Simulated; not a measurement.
A series in volume scale on Ga

Periodic Kohn-Sham DFT of a crystal at fixed atoms, scaled to volume_scale times the given cell; pressure positive in compression, energy less spherical unpolarised free atoms, largest_vzz the field gradient of largest size among the nuclei. The results are calculated, by an electronic-structure code.

The cell before it is scaled or strained (space group Cmcm, No. 63):
```
CELL_PARAMETERS angstrom
1.45000 -4.06500 0.00000
1.45000 4.06500 0.00000
0.00000 0.00000 3.17000
ATOMIC_POSITIONS crystal
Ga 0.86700 0.13300 0.25000
Ga 0.13300 0.86700 0.75000
```

Settings of every row: method all-electron LAPW; functional PBE; relativity scalar; k mesh 15x15x13; filling fermi-dirac; smearing width 0.05 eV; basis error target 0.25 meV/atom; nucleus gaussian.

Atom start moment: 0 on all atoms.

| row | volume scale | V (Å³/atom) | pressure (GPa) | energy less free atoms (eV/atom) |
| --- | --- | --- | --- | --- |
| 1 | 0.9405 | 17.573 | 5.537 | -2.8513 |
| 2 | 0.98 | 18.311 | ? | ? |
| 3 | 1 | 18.685 | 1.567 | -2.8751 |
| 4 | 1.02 | 19.058 | 0.539 | -2.8775 |
| 5 | 1.06 | 19.806 | -1.173 | -2.8759 |

Question: what pressure and energy less free atoms should row 2 give?

Worked fit of pressure. Take u = (V_r/V)^(2/3) − 1 with V_r = 18.871 Å³ an atom, which is twice the finite (Eulerian) strain; such expansions in the strain, on which the Birch-Murnaghan equation of state is built, carry the rest volume and the bulk modulus. The shown rows have u = 0.04866, 0.00663, -0.00655, -0.03172. Least squares give pressure = 1.0372 + 78.649 × u + 283.93 × u² GPa; a straight line predicts inner rows, each left out in turn, worse (root mean square 0.29 against 0.0094 GPa). The rows lie off it by 0.000, -0.004, 0.005, -0.001 (root mean square 0.0032 GPa). The pressure vanishes at u = -0.0139, or V = 19.27 Å³ an atom, and there the bulk modulus at fixed shape and fractions is B = −V dP/dV = (2/3)(1 + u) dP/du = 46.5 GPa. Letting shape and atoms relax would as a rule lower it, by much in layered, chain or molecular crystals. The withheld row has u = 0.02029, so the fit gives 1.0372 + 78.649 × (0.02029) + 283.93 × (0.02029)² = 2.750 GPa.

The calculation gave 2.737 GPa. The fit lies 0.013 GPa (0.19 % of the column's range) above it; its largest miss of a shown row is 0.005 GPa.

Worked fit of energy less free atoms. Take u = (V_r/V)^(2/3) − 1 with V_r = 18.871 Å³ an atom, which is twice the finite (Eulerian) strain; such expansions in the strain, on which the Birch-Murnaghan equation of state is built, carry the rest volume and the bulk modulus. The shown rows have u = 0.04866, 0.00663, -0.00655, -0.03172. Least squares give energy less free atoms = −2.87661 + 0.1914 × u + 6.751 × u² eV/atom; a straight line predicts inner rows, each left out in turn, worse (root mean square 0.0069 against 0.00014 eV/atom). The rows lie off it by 0.0000, -0.0001, 0.0001, 0.0000. Its lowest point lies at u = -0.0142, or V = 19.28 Å³ an atom, and the curvature there gives the bulk modulus at fixed shape and fractions, B = (4/9)(1 + u)² E″(u)/V = 48.5 GPa. Letting shape and atoms relax would as a rule lower it, by much in layered, chain or molecular crystals. The withheld row has u = 0.02029, so the fit gives −2.87661 + 0.1914 × (0.02029) + 6.751 × (0.02029)² = -2.8699 eV/atom.

The calculation gave -2.8701 eV/atom. The fit lies 0.0002 eV/atom (0.76 % of the column's range) above it; its largest miss of a shown row is 0.0001 eV/atom.

Run times: 5 timed runs behind this (inputs of 2 atoms) took 1.7 to 2.2 min of wall time each (median 2 min), on one thread (processor not recorded). Launch command: `dft run input.yaml --threads 1 --pin off --max-ram 2048MiB --backend cpu --events-out ev --progress --plain --runs-dir out`. The program was a development build.
